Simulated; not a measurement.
A plane-wave DFT run (scalar-relativistic PAW potentials unless the input names others): input and command.

```yaml
crystal:
  lattice:
    - [-1.5602034497, -2.7023516451, 0.0]
    - [1.5602034497, -2.7023516451, 0.0]
    - [0.0, 0.0, 18.2580752127]
  atoms:
    - { symbol: mo, position: [0.3333333333, 0.3333333333, 0.3333333333] }
    - { symbol: Mo, position: [0.6666666667, 0.6666666667, 0.6666666667] }
    - { symbol: Mo, position: [0.0, 1.0, 0.0] }
    - { symbol: S, position: [1.0, 1.0, 0.7543566504] }
    - { symbol: S, position: [0.3333333333, 0.3333333333, 0.0876899838] }
    - { symbol: S, position: [0.6666666667, 0.6666666667, 0.4210233171] }
    - { symbol: S, position: [1.0, 1.0, 0.2456433496] }
    - { symbol: S, position: [0.3333333333, 0.3333333333, 0.5789766829] }
    - { symbol: S, position: [0.6666666667, 0.6666666667, 0.9123100162] }
basis:
  ecutwfc: 420
kpoints:
  mp_grid: { grid: [17, 17, 3] }
hamiltonian:
  xc: pbesol
scf:
  occupations: { method: gaussian, width: 0.15 }
  max_iter: 60
output:
  forces: true
  eigenvalues: true
  stress: true
```

```bash
dft run input.yaml --threads 2 --pin off --max-ram 5120MiB --backend cpu --events-out ev --progress --plain --runs-dir out
```

What is wrong with this input?

The program refuses it, because of an unknown element (crystal.atoms[0].symbol: "Mo" → "mo"). With the sound run's settings it is accepted.

Abridged log:
```
Error: YAML parse error: error: line 7 column 17: `mo` is not an element symbol (H … Og, case-exact)
 --> <input>:7:17
  |
5 |     - [0.0, 0.0, 18.2580752127]
6 |   atoms:
7 |     - { symbol: mo, position: [0.3333333333, 0.3333333333, 0.3333333333] }
  |                 ^ `mo` is not an element symbol (H … Og, case-exact)
8 |     - { symbol: Mo, position: [0.6666666667, 0.6666666667, 0.6666666667] }
9 |     - { symbol: Mo, position: [0.0, 1.0, 0.0] }
  |
```